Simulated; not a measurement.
This input for NbAs₂ was spoiled on purpose:

```yaml
crystal:
  lattice:
    - [4.6859797777, -1.7086669535, -0.0087000423]
    - [4.6859797777, 1.7086669535, -0.0087000423]
    - [-3.8451750323, 0.0, 6.8330285705]
  atoms:
    - { symbol: Nb, position: [0.1573016224, 0.1573016224, 0.1965224811] }
    - { symbol: Nb, position: [0.8426983776, 0.8426983776, 0.8034775189] }
    - { symbol: As, position: [0.4052104906, 0.4052104906, 0.104997833] }
    - { symbol: As, position: [0.5947895094, 0.5947895094, 0.895002167] }
    - { symbol: As, position: [0.8593956282, 0.8593956282, 0.4713657475] }
    - { symbol: As, position: [0.1406043718, 0.1406043718, 0.5286342525] }
basis:
  ecutwfc: 500
  ecutrho_ratio: 4
kpoints:
  mp_grid: { grid: [10, 10, 4] }
hamiltonian:
  xc: lda+u
scf:
  occupations: { method: gaussian, width: 0.05 }
  max_iter: 50
output:
  forces: true
  stress: true
```

Launched as:
```sh
dft run input.yaml --threads 4 --pin off --max-ram 7168MiB --backend cpu --events-out ev --progress --plain --runs-dir out
```

Question: What is wrong with it?

Answer: An unknown functional. Against the sound input: hamiltonian.xc: "r2scan" → "lda+u" (the cap on iterations is only a precaution).

What the program printed:

```
Error: YAML parse error: error: line 19 column 7: hamiltonian.xc: unknown variant `lda+u`, expected one of `lda`, `lda-pw`, `pw92`, `pbe`, `pbesol`, `rpbe`, `revpbe`, `blyp`, `pbe0`, `revpbe0`, `b3lyp`, `b3lyp5`, `hse06`, `wpbeh`, `hiss`, `lc_wpbe`, `cam_b3lyp`, `hf`, `r2scan`, `r2scanh`, `r2scan0`, `r2scan50`
  --> <input>:19:7
   |
```

The input was refused before any iteration. Run time: 0.02 s on 4 threads of Arm Neoverse V1, on a shared host, peak memory 0.022 GiB. The run before the change (r²SCAN, 500 eV, 10×10×4 mesh) gave:

```tsv
run	P (GPa)	gap on the mesh (eV)	cell moment (μB)	largest force component (eV/Å)
sound	0.0	metal	–	0.006
```

The chain of runs began from a measured cell (COD), expanded in volume.
